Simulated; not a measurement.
Runs of the program on Ba2NF. It takes space group P4/mmm (No. 123, tetragonal). The conventional cell has a = 4.108 Å, b = 4.108 Å, c = 5.599 Å, α = 90.00°, β = 90.00°, γ = 90.00°. Ba (site symmetry 4/mmm) has 2 F at 2.80 Å and 4 N at 2.90 Å as nearest neighbours. Ba (site symmetry 4/mmm) has 2 N at 2.80 Å and 4 F at 2.90 Å as nearest neighbours. F (site symmetry 4/mmm) has 6 Ba at 2.80 to 2.90 Å as nearest neighbours. N (site symmetry 4/mmm) has 6 Ba at 2.80 to 2.90 Å as nearest neighbours. The cell comes from a database or a generator and needn't be the stable form of this composition.

```csv
share of exact exchange,gap on the mesh (eV),pressure (GPa)
0.3,0.49,(b)
0.4,0.84,-2.4
0.25,(a),-1.8
0.5,(c),-2.9
```

Alike in all rows: task single point; level HSE06 form with a typed share of exact exchange; potentials or basis built-in PAW; no spin polarisation; cell as given; k mesh 4 × 4 × 3; cutoff (eV) 420; smearing fermi-dirac 0.05 eV.

Fill in the values left out.

(a) 0.32; (b) -2.0; (c) 1.19.

Caveats: odd divisions of the mesh miss points on the zone boundary, where band edges often lie, so the gap on the mesh can be too wide; spin-orbit coupling is left out, which moves the levels of the heavy elements; the PAW data sets come from PBE, with cores solved anew for the run's functional, which leaves a small shift of forces and pressure; the thresholds are loose for stress.

A k mesh can miss the band edges, and the runs leave out spin-orbit coupling on Ba.

Cost: 4 timed runs behind this (inputs of 4 atoms) needed 54 to 64 s of wall time each, on 2 threads of Intel Xeon at 2.7 GHz. Launch command: `dft run input.yaml --threads 2 --pin off --max-ram 5632MiB --backend cpu --events-out ev --progress --plain --runs-dir out`. The hosts were shared, so the times are rough. The program was a development build.
